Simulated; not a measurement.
Runs of the program on SbAs. The structure is trigonal, space group R3m (No. 160). Conventional cell: a = 4.065 Å, b = 4.065 Å, c = 11.150 Å, α = 90.00°, β = 90.00°, γ = 120.00°. Sb (site symmetry 3m) is surrounded by 3 As at 2.73 Å. As (site symmetry 3m) has 3 Sb at 2.73 Å as nearest neighbours. The cell is a database's computed one.

| task | level | spin | cell | k mesh | points for each segment of the path | gap on the mesh (eV) | pressure (GPa) | relaxed volume (Å³/atom) | largest force (eV/Å) |
| --- | --- | --- | --- | --- | --- | --- | --- | --- | --- |
| band structure | LDA | SOC, no magnetisation | as given | 6 × 6 × 6 | 14 | none | (b) | - | 0.05 |
| band structure | LDA | off | as given | 8 × 8 × 8 | 14 | none | (a) | - | - |
| relaxation of cell and atoms | LDA | off | relaxed | 8 × 8 × 8 | - | - | 0.0 | 24.51 | - |
| band structure | PBEsol | off | as given | 8 × 8 × 8 | 14 | none | -1.7 | - | 0.10 |
| relaxation of cell and atoms | PBEsol | off | relaxed | 8 × 8 × 8 | - | - | 0.0 | 25.05 | 0.01 |

Alike in all rows: potentials or basis built-in PAW; cutoff (eV) 420; smearing fermi-dirac 0.05 eV.

Estimate the missing entries.

(a) -3.0; (b) -3.1.

Caveats: the PAW data sets come from PBE, with cores solved anew for the run's functional, which leaves a small shift of forces and pressure; spin-orbit coupling is left out, which moves the levels of the heavy elements (some runs); the plane-wave basis is chosen anew once the cell has moved, so the energies of steps on either side of that aren't comparable (some runs).

A k mesh can miss the band edges, and rows without SOC leave out spin-orbit coupling on As, Sb.

A gap of «none» marks a metal or a gap under the smearing width.

Runs at the PBE level aren't shown here.

Wall times with 2 atoms in the input: PBEsol band structure, 10 s; LDA band structure, 10 s; LDA band structure with spin-orbit coupling, 20 s; PBEsol cell relaxation, 22 s; LDA cell relaxation, 30 s. They ran on 2 threads of Intel Xeon Platinum 8259CL (Skylake/Cascade Lake). Launch command: `dft run input.yaml --threads 2 --pin off --max-ram 5632MiB --backend cpu --events-out ev --progress --plain --runs-dir out`. This isn't a like-for-like benchmark. The hosts were shared, and the program was a development build.
